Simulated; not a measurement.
Input file:

```yaml
crystal:
  lattice:
    - [0.0, 3.795, 3.795]
    - [3.795, 0.0, 3.795]
    - [3.795, 3.795, 0.0]
  atoms:
    - { symbol: "Y", position: [0.5, 0.5, 0.5] }
    - { symbol: "Y", position: [0.75, 0.75, 0.75] }
    - { symbol: Pt, position: [0.125, 0.125, 0.125] }
    - { symbol: Pt, position: [0.625, 0.125, 0.125] }
    - { symbol: Pt, position: [0.125, 0.125, 0.625] }
    - { symbol: Pt, position: [0.125, 0.625, 0.125] }
basis:
  ecutwfc: 420
kpoints:
  mp_grid: { grid: [8, 8, 8] }
hamiltonian:
  xc: pbe
scf:
  occupations: { method: gaussian, width: 0.1 }
output:
  forces: true
  stress: true
  eigenvalues: true
  write_density: true
  write_potential: true
  elf: true
  volumetric_format: npy
relax:
  adjacent_minimum: "off"
  f_tol: 0.005
  max_steps: 80
  cell: { stress_tol: 0.05 }
```

Run as
```bash
dft run input.yaml --threads 1 --pin off --max-ram 2560MiB --backend cpu --events-out ev --progress --plain --runs-dir out
```

Method: DFT PBE, scalar-relativistic, plane waves, PAW.

Abridged output:

```
Pseudopotentials: kind: paw
Pseudopotential: Y, paw, valence charge 11, recommended cutoff 420 eV (normal)
Pseudopotential: Pt, paw, valence charge 18, recommended cutoff 420 eV (normal)
Functional definition: PBE
Crystal: 6 atoms, lattice volume = 109.311 Å³
Basis set: ecut = 420 eV, 2109 PW (Γ), exchange–correlation on 72×72×72 points (8 copies of the dense FFT grid, shifted against one another)
Bands: 57, of which v1, the nominal top of the filled ones, is band 47 counted from 1 (46 counted from 0)
Symmetry: 48 space group operations
Space group: Fd-3m (ITA 227), of the structure as read, at distance tolerance 4.8e-5 Å
k-points: 29 of 512
Initial density: superposition of atomic densities (neutral atoms: chi_scale 0, normalization atom), corrected by the library's trained network
Initial wavefunctions: pseudopotential atomic-orbital guess
Functional: x = pbe(κ = 0.804, μ = 0.21951497), c = pbe(β = 0.06672455)
SCF iter   1: F=—  HF=-57795.862345 eV  |F-HF|=—  |Δ(HF+E_count)|=         —  Δρ=3.55e-3  dr2=5.44e-3  ethr=1.77e-3  ⟨swp⟩=5.3  Hψ=5276  notcnv=0
SCF iter   2: F=—  HF=-57795.865613 eV  |F-HF|=—  |Δ(HF+E_count)|=   3.27e-3  Δρ=1.92e-3  dr2=1.62e-3  ethr=5.79e-6  ⟨swp⟩=3.0  Hψ=3424  notcnv=0  defer=1
SCF iter   3: F=—  HF=-57795.866047 eV  |F-HF|=—  |Δ(HF+E_count)|=   4.34e-4  Δρ=4.58e-4  dr2=1.91e-4  ethr=1.73e-6  ⟨swp⟩=2.2  Hψ=2112  notcnv=0  defer=1
SCF iter   4: F=—  HF=-57795.866057 eV  |F-HF|=—  |Δ(HF+E_count)|=   9.73e-6  Δρ=1.35e-4  dr2=3.08e-5  ethr=2.03e-7  ⟨swp⟩=2.1  Hψ=2135  notcnv=0  defer=1
SCF iter   5: F=—  HF=-57795.866059 eV  |F-HF|=—  |Δ(HF+E_count)|=   2.28e-6  Δρ=3.35e-5  dr2=1.01e-6  ethr=3.28e-8  ⟨swp⟩=2.1  Hψ=2102  notcnv=0  defer=1
SCF iter   6: F=-57795.866059 eV  HF=-57795.866059 eV  |F-HF|=3.71e-8  |Δ(HF+E_count)|=   7.84e-8  Δρ=6.32e-6  dr2=6.34e-8  ethr=1.06e-10  ⟨swp⟩=9.7  Hψ=10489  notcnv=0
SCF 1 converged in 6 iterations: F = -57795.866059 eV  dr2 = 6.34e-8
relax step   1: F+E_penalty+E_count = -57795.86605892 eV  Δ(F+E_penalty+E_count) = +0.000e0 eV  max|allowed force component| = 1.465e-17 eV/Å  Δτ_max = 0.0000 Å  P = +7.405 GPa  Ω = 109.311 Å³  (6 SCF iters, dr2 threshold 1.00e-7 eV, accepted)
Crystal: 6 atoms, lattice volume = 121.890 Å³
Basis set: ecut = 420 eV, 2421 PW (Γ), exchange–correlation on 72×72×72 points (8 copies of the dense FFT grid, shifted against one another)
Initial density: handed on by an earlier stage of this run
Initial wavefunctions: those handed on with the density
SCF iter   1: F=—  HF=-57796.127457 eV  |F-HF|=—  |Δ(HF+E_count)|=         —  Δρ=2.86e-2  dr2=2.63e0  ethr=2.76e-3  ⟨swp⟩=1.0  Hψ=6729  notcnv=0
SCF iter   2: F=—  HF=-57795.744169 eV  |F-HF|=—  |Δ(HF+E_count)|=   3.83e-1  Δρ=7.73e-3  dr2=1.44e-1  ethr=2.76e-3  ⟨swp⟩=2.0  Hψ=2028  notcnv=0  defer=1
SCF iter   3: F=—  HF=-57795.726842 eV  |F-HF|=—  |Δ(HF+E_count)|=   1.73e-2  Δρ=4.46e-3  dr2=3.97e-2  ethr=1.54e-4  ⟨swp⟩=1.1  Hψ=1802  notcnv=0  defer=1
SCF iter   4: F=—  HF=-57795.716729 eV  |F-HF|=—  |Δ(HF+E_count)|=   1.01e-2  Δρ=7.83e-4  dr2=1.20e-3  ethr=4.22e-5  ⟨swp⟩=2.1  Hψ=2342  notcnv=0  defer=1
SCF iter   5: F=—  HF=-57795.716743 eV  |F-HF|=—  |Δ(HF+E_count)|=   1.45e-5  Δρ=3.74e-4  dr2=2.19e-4  ethr=1.28e-6  ⟨swp⟩=2.2  Hψ=2593  notcnv=0  defer=2
SCF iter   6: F=—  HF=-57795.716707 eV  |F-HF|=—  |Δ(HF+E_count)|=   3.60e-5  Δρ=4.91e-5  dr2=3.96e-6  ethr=2.33e-7  ⟨swp⟩=2.0  Hψ=1972  notcnv=0  defer=2
SCF iter   7: F=-57795.716707 eV  HF=-57795.716707 eV  |F-HF|=1.21e-9  |Δ(HF+E_count)|=   7.50e-7  Δρ=7.64e-6  dr2=7.01e-8  ethr=6.38e-10  ⟨swp⟩=12.3  Hψ=11138  notcnv=0
SCF 2 converged in 7 iterations: F = -57795.716707 eV  dr2 = 7.01e-8
relax step   2: F+E_penalty+E_count = -57795.71670659 eV  Δ(F+E_penalty+E_count) = +1.494e-1 eV  max|allowed force component| = 8.712e-17 eV/Å  Δτ_max = 0.0000 Å  P = -9.305 GPa  Ω = 121.890 Å³  energy of the carried Pulay correction = -3.761e-3 eV  (7 SCF iters, dr2 threshold 6.00e-7 eV, rejected (line search))
Crystal: 6 atoms, lattice volume = 114.550 Å³
Basis set: ecut = 420 eV, 2229 PW (Γ), exchange–correlation on 72×72×72 points (8 copies of the dense FFT grid, shifted against one another)
SCF iter   1: F=—  HF=-57796.092600 eV  |F-HF|=—  |Δ(HF+E_count)|=         —  Δρ=1.78e-2  dr2=9.55e-1  ethr=1.01e-3  ⟨swp⟩=1.0  Hψ=6504  notcnv=0
SCF iter   2: F=—  HF=-57796.003563 eV  |F-HF|=—  |Δ(HF+E_count)|=   8.90e-2  Δρ=8.82e-3  dr2=2.77e-1  ethr=1.01e-3  ⟨swp⟩=1.1  Hψ=1657  notcnv=0
SCF iter   3: F=—  HF=-57795.966627 eV  |F-HF|=—  |Δ(HF+E_count)|=   3.69e-2  Δρ=1.70e-3  dr2=9.19e-3  ethr=2.95e-4  ⟨swp⟩=1.5  Hψ=1677  notcnv=0
SCF iter   4: F=—  HF=-57795.964729 eV  |F-HF|=—  |Δ(HF+E_count)|=   1.90e-3  Δρ=3.85e-4  dr2=1.80e-4  ethr=9.77e-6  ⟨swp⟩=2.0  Hψ=2297  notcnv=0
SCF iter   5: F=—  HF=-57795.964730 eV  |F-HF|=—  |Δ(HF+E_count)|=   8.83e-7  Δρ=7.14e-5  dr2=6.35e-6  ethr=1.91e-7  ⟨swp⟩=2.2  Hψ=2013  notcnv=0  defer=1
SCF iter   6: F=—  HF=-57795.964724 eV  |F-HF|=—  |Δ(HF+E_count)|=   6.30e-6  Δρ=1.72e-5  dr2=4.94e-7  ethr=6.76e-9  ⟨swp⟩=2.1  Hψ=2473  notcnv=0  defer=1
SCF iter   7: F=—  HF=-57795.964724 eV  |F-HF|=—  |Δ(HF+E_count)|=   2.32e-8  Δρ=2.85e-6  dr2=7.19e-9  ethr=5.26e-10  ⟨swp⟩=2.1  Hψ=2305  notcnv=0  defer=1
SCF iter   8: F=—  HF=-57795.964724 eV  |F-HF|=—  |Δ(HF+E_count)|=  8.22e-10  Δρ=8.78e-7  dr2=8.39e-10  ethr=7.65e-12  ⟨swp⟩=2.4  Hψ=2672  notcnv=0  defer=1
SCF iter   9: F=—  HF=-57795.964724 eV  |F-HF|=—  |Δ(HF+E_count)|=  1.31e-10  Δρ=2.41e-7  dr2=6.61e-11  ethr=1.00e-12  ⟨swp⟩=2.1  Hψ=2580  notcnv=0  defer=1
SCF iter  10: F=-57795.964724 eV  HF=-57795.964724 eV  |F-HF|=7.28e-12  |Δ(HF+E_count)|=  2.18e-11  Δρ=4.58e-8  dr2=2.38e-12  ethr=1.00e-12  ⟨swp⟩=6.1  Hψ=6641  notcnv=0
SCF 3 converged in 10 iterations: F = -57795.964724 eV  dr2 = 2.38e-12
relax step   3: F+E_penalty+E_count = -57795.96472357 eV  Δ(F+E_penalty+E_count) = -9.866e-2 eV  max|allowed force component| = 2.159e-17 eV/Å  Δτ_max = 0.0000 Å  P = -0.895 GPa  Ω = 114.550 Å³  energy of the carried Pulay correction = -1.618e-3 eV  (10 SCF iters, accepted)
Crystal: 6 atoms, lattice volume = 113.923 Å³
SCF iter   1: F=—  HF=-57795.967701 eV  |F-HF|=—  |Δ(HF+E_count)|=         —  Δρ=1.53e-3  dr2=7.09e-3  ethr=7.02e-6  ⟨swp⟩=1.0  Hψ=4862  notcnv=0
SCF iter   2: F=—  HF=-57795.967030 eV  |F-HF|=—  |Δ(HF+E_count)|=   6.71e-4  Δρ=7.84e-4  dr2=2.19e-3  ethr=7.02e-6  ⟨swp⟩=1.0  Hψ=1653  notcnv=0
SCF iter   3: F=—  HF=-57795.966722 eV  |F-HF|=—  |Δ(HF+E_count)|=   3.08e-4  Δρ=1.48e-4  dr2=5.72e-5  ethr=2.33e-6  ⟨swp⟩=1.6  Hψ=1679  notcnv=0
SCF iter   4: F=—  HF=-57795.966705 eV  |F-HF|=—  |Δ(HF+E_count)|=   1.72e-5  Δρ=4.35e-5  dr2=2.06e-6  ethr=6.09e-8  ⟨swp⟩=2.0  Hψ=2356  notcnv=0
SCF iter   5: F=-57795.966704 eV  HF=-57795.966705 eV  |F-HF|=1.62e-7  |Δ(HF+E_count)|=   8.23e-8  Δρ=1.46e-5  dr2=2.54e-7  ethr=2.20e-9  ⟨swp⟩=2.6  Hψ=3038  notcnv=0
SCF iter   6: F=-57795.966704 eV  HF=-57795.966704 eV  |F-HF|=1.66e-9  |Δ(HF+E_count)|=   5.64e-8  Δρ=2.33e-6  dr2=6.34e-9  ethr=2.70e-10  ⟨swp⟩=5.8  Hψ=9518  notcnv=0
SCF 4 converged in 6 iterations: F = -57795.966704 eV  dr2 = 6.34e-9
relax step   4: F+E_penalty+E_count = -57795.96670445 eV  Δ(F+E_penalty+E_count) = -1.981e-3 eV  max|allowed force component| = 3.392e-17 eV/Å  Δτ_max = 0.0000 Å  P = -0.016 GPa  Ω = 113.923 Å³  energy of the carried Pulay correction = -1.428e-3 eV  (6 SCF iters, dr2 threshold 6.00e-7 eV, accepted)
Basis set: ecut = 420 eV, 2229 PW (Γ), exchange–correlation on 80×80×80 points (8 copies of the dense FFT grid, shifted against one another)
Initial wavefunctions: pseudopotential atomic-orbital guess (no wavefunctions were taken with the density)
SCF iter   1: F=—  HF=-57795.967919 eV  |F-HF|=—  |Δ(HF+E_count)|=         —  Δρ=1.28e-4  dr2=1.69e-6  ethr=6.69e-8  ⟨swp⟩=3.0  Hψ=8969  notcnv=0
SCF iter   2: F=—  HF=-57795.967944 eV  |F-HF|=—  |Δ(HF+E_count)|=   2.55e-5  Δρ=6.58e-5  dr2=4.28e-7  ethr=1.80e-9  ⟨swp⟩=2.6  Hψ=2939  notcnv=0
SCF iter   3: F=—  HF=-57795.967953 eV  |F-HF|=—  |Δ(HF+E_count)|=   9.06e-6  Δρ=2.75e-6  dr2=1.16e-9  ethr=4.55e-10  ⟨swp⟩=3.0  Hψ=3020  notcnv=0
SCF iter   4: F=—  HF=-57795.967953 eV  |F-HF|=—  |Δ(HF+E_count)|=   1.13e-8  Δρ=4.43e-7  dr2=1.02e-10  ethr=1.24e-12  ⟨swp⟩=2.0  Hψ=3012  notcnv=0
SCF iter   5: F=-57795.967953 eV  HF=-57795.967953 eV  |F-HF|=1.46e-11  |Δ(HF+E_count)|=  7.28e-11  Δρ=8.09e-8  dr2=7.84e-12  ethr=1.00e-12  ⟨swp⟩=1.0  Hψ=1653  notcnv=0
SCF iter   6: F=-57795.967953 eV  HF=-57795.967953 eV  |F-HF|=0.00e0  |Δ(HF+E_count)|=  1.46e-11  Δρ=1.99e-8  dr2=7.95e-13  ethr=1.00e-12  ⟨swp⟩=1.0  Hψ=1653  notcnv=0
SCF iter   7: F=-57795.967953 eV  HF=-57795.967953 eV  |F-HF|=1.46e-11  |Δ(HF+E_count)|=  1.46e-11  Δρ=3.83e-9  dr2=2.45e-14  ethr=1.00e-12  ⟨swp⟩=1.0  Hψ=1653  notcnv=0
SCF iter   8: F=-57795.967953 eV  HF=-57795.967953 eV  |F-HF|=7.28e-12  |Δ(HF+E_count)|=    0.00e0  Δρ=9.29e-10  dr2=1.50e-15  ethr=1.00e-12  ⟨swp⟩=1.0  Hψ=1653  notcnv=0
SCF iter   9: F=-57795.967953 eV  HF=-57795.967953 eV  |F-HF|=1.46e-11  |Δ(HF+E_count)|=  1.46e-11  Δρ=2.00e-10  dr2=5.12e-17  ethr=1.00e-12  ⟨swp⟩=1.2  Hψ=3462  notcnv=0
SCF 5 converged in 9 iterations: F = -57795.967953 eV  dr2 = 5.12e-17
SCF converged after 9 iterations
Free energy (F): -57795.967953 eV
Harris-Foulkes:  -57795.967953 eV  (|F-HF|=1.46e-11)
Internal energy: -57795.951134 eV  (E = F + TS)
E sigma→0 (E₀):  -57795.959544 eV
Entropy (-TS):   -0.016820 eV (-2.803 meV/atom)
Fermi energy:    18.082859 eV
--- Per-component energies (eV) ---
  E_band       = -956.604551
  E_kinetic    = 3162.821936
  E_local      = -9100.105357  (includes V_loc(G=0)·N_el)
  E_nonlocal   = 893.624632
  E_hartree    = 3481.834955
  E_xc         = -1398.607374
  E_vxc        = -1615.802999  (∫ρ·V_xc dr)
  E_paw        = -43465.761685  (= ΣΔE_a)
  E_vpaw       = -1260.813472  (= ΣTr[D̂ρ^β])
  E_aug_tail   = 0.000799  (compensation charges beyond the density's cutoff)
  E_ewald      = -11369.759040
  E_smearing   = -0.016820  (= −TS)
--- Forces (eV/Å), atoms counted from 1 ---
  atom   1  Y      0.00000000     0.00000000     0.00000000
  atom   2  Y      0.00000000     0.00000000     0.00000000
  atom   3  Pt     0.00000000     0.00000000     0.00000000
  atom   4  Pt     0.00000000     0.00000000     0.00000000
  atom   5  Pt     0.00000000     0.00000000     0.00000000
  atom   6  Pt     0.00000000     0.00000000     0.00000000
--- Stress (GPa, compression-positive) ---
       -0.027345       0.000000       0.000000
        0.000000      -0.027345       0.000000
        0.000000       0.000000      -0.027345
  P = ⅓ Tr σ = -0.0273 GPa (-0.273 kbar)
--- Band table (eV; the first three rows and the last of 29) ---
  k-point 0: bands = ["-80.3889", "-80.3596", "-80.3596", "-80.3596", "-34.9601", "-34.7002", "-34.7002", "-34.7002", "-34.6148", "-34.6148", "-34.4491", "-34.4491", "-34.4491", "-34.4340", "-34.4340", "-34.4340", "-24.8297", "-24.7240", "-4.9576", "-4.9576", "-4.9576", "-4.6520", "-4.6520", "-4.6520", "9.2928", "11.7018", "12.1329", "12.1329", "12.1329", "13.2727", "13.2727", "13.5626", "13.5626", "13.5626", "16.1491", "16.1491", "16.1491", "16.2651", "16.2651", "16.2651", "16.3439", "16.3439", "17.1238", "17.1238", "17.7175", "17.7175", "17.7175", "18.6145", "18.6145", "18.6145", "18.7100", "19.9778", "19.9778", "19.9778", "22.8682", "22.8682", "24.3562"]
  k-point 1: bands = ["-80.3881", "-80.3604", "-80.3596", "-80.3596", "-34.9485", "-34.6976", "-34.6950", "-34.6950", "-34.6120", "-34.6120", "-34.4555", "-34.4555", "-34.4491", "-34.4489", "-34.4357", "-34.4357", "-24.8266", "-24.7270", "-4.9617", "-4.9617", "-4.9549", "-4.6571", "-4.6473", "-4.6473", "9.4456", "11.8110", "12.1857", "12.2099", "12.2099", "13.3222", "13.3222", "13.4863", "13.6047", "13.6047", "15.9260", "15.9760", "15.9760", "16.0812", "16.0812", "16.2521", "16.3089", "16.3089", "17.1895", "17.1895", "17.4127", "17.6985", "17.6985", "18.1263", "18.6144", "18.8432", "18.8432", "19.8882", "19.8882", "20.4675", "22.7576", "22.7576", "24.5127"]
  k-point 2: bands = ["-80.3858", "-80.3627", "-80.3596", "-80.3596", "-34.9186", "-34.6883", "-34.6829", "-34.6829", "-34.6019", "-34.6019", "-34.4901", "-34.4767", "-34.4767", "-34.4491", "-34.4373", "-34.4373", "-24.8181", "-24.7352", "-4.9711", "-4.9711", "-4.9537", "-4.6640", "-4.6365", "-4.6365", "9.8624", "12.0731", "12.3783", "12.4037", "12.4037", "13.3056", "13.4668", "13.4668", "13.7578", "13.7578", "15.3472", "15.5506", "15.5506", "15.6876", "15.6876", "16.1939", "16.2211", "16.2896", "16.2896", "16.8500", "16.8500", "18.0010", "18.2155", "18.2155", "18.6142", "19.0511", "19.0511", "19.7844", "19.7844", "20.8907", "22.5835", "22.5835", "23.4787"]
  k-point 28: bands = ["-80.3743", "-80.3743", "-80.3596", "-80.3596", "-34.7696", "-34.7696", "-34.6258", "-34.6258", "-34.5704", "-34.5704", "-34.5542", "-34.5542", "-34.4834", "-34.4834", "-34.4722", "-34.4722", "-24.7763", "-24.7763", "-5.0255", "-5.0255", "-4.8064", "-4.8064", "-4.5865", "-4.5865", "11.8342", "11.8342", "13.1511", "13.1511", "13.4666", "13.4666", "13.5702", "13.5702", "14.0836", "14.0836", "14.3393", "14.3393", "14.6893", "14.6893", "14.9246", "14.9246", "15.7343", "15.7343", "15.8116", "15.8116", "16.9293", "16.9293", "17.9435", "17.9435", "19.6046", "19.6046", "19.7635", "19.7635", "21.1995", "21.1995", "21.9438", "21.9438", "22.1095"]
--- Relaxed structure (4 steps of the walk, 3 accepted, 1 SCFs on fresh bases) ---
  F+E_penalty+E_count = -57795.96795349 eV   max|allowed force component| = 2.621e-17 eV/Å   (the final SCF, on the basis selected at the relaxed cell)
  cell:  # Å, volume = 113.9226 Å³
    - [0.0, 3.84763035, 3.84763035]
    - [3.84763035, 0.0, 3.84763035]
    - [3.84763035, 3.84763035, 0.0]
  atoms:
    - { symbol: Y, position: [0.5, 0.5, 0.5] }
    - { symbol: Y, position: [0.75, 0.75, 0.75] }
    - { symbol: Pt, position: [0.125, 0.125, 0.125] }
    - { symbol: Pt, position: [0.62500000, 0.125, 0.12499999] }
    - { symbol: Pt, position: [0.125, 0.125, 0.62500000] }
    - { symbol: Pt, position: [0.125, 0.62500000, 0.12499999] }
```

The relaxation met its thresholds.

Time: 39 s on 1 thread of Intel(R) Xeon(R) Platinum 8488C (Sapphire Rapids) (shared host), peak memory 0.54 GiB.

Spin–orbit coupling is left out, which can shift energies with elements as heavy as these.